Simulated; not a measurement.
Runs of the program on BaO2. It takes space group I4/mmm (No. 139, tetragonal). The conventional cell has a = 3.802 Å, b = 3.802 Å, c = 6.779 Å, α = 90.00°, β = 90.00°, γ = 90.00°. Ba (site symmetry 4/mmm) is surrounded by 10 O at 2.65 to 2.79 Å. O (site symmetry 4mm) is surrounded by 1 O at 1.48 Å.

| share of exact exchange | gap on the mesh (eV) | pressure (GPa) | largest force (eV/Å) |
| --- | --- | --- | --- |
| 0.5 | 5.68 | -2.5 | 1.40 |
| 0.25 | 4.00 | (b) | (c) |
| 0.3 | 4.33 | -0.4 | 0.83 |
| 0.4 | 5.00 | (a) | 1.12 |

Alike in all rows: task single point; level HSE06 form with a typed share of exact exchange; potentials or basis built-in PAW; no spin polarisation; cell as given; k mesh 5 × 5 × 5; cutoff (eV) 420; smearing fermi-dirac 0.05 eV; the mesh is coarse, so values aren't converged.

Question: Estimate the missing entries.

Answer: (a) -1.5; (b) 0.1; (c) 0.68.

Caveats: all runs use coarse meshes; odd divisions of the mesh miss points on the zone boundary, where band edges often lie, so the gap on the mesh can be too wide; spin-orbit coupling is left out, which moves the levels of the heavy elements; the PAW data sets come from PBE, with cores solved anew for the run's functional, which leaves a small shift of forces and pressure; the thresholds are loose for stress; forces of over 1 eV/Å show positions far from the minimum, so gaps and moduli don't describe the material at rest (some runs).

A k mesh can miss the band edges, and the runs leave out spin-orbit coupling on Ba.

Time and hardware: 4 timed runs behind this (inputs of 3 atoms) needed 24 to 28 s of wall time each, on 2 threads of Intel Xeon Platinum 8488C (Sapphire Rapids). Launch command: `dft run input.yaml --threads 2 --pin off --max-ram 5632MiB --backend cpu --events-out ev --progress --plain --runs-dir out`. The hosts were shared with other jobs. The program was a development build.
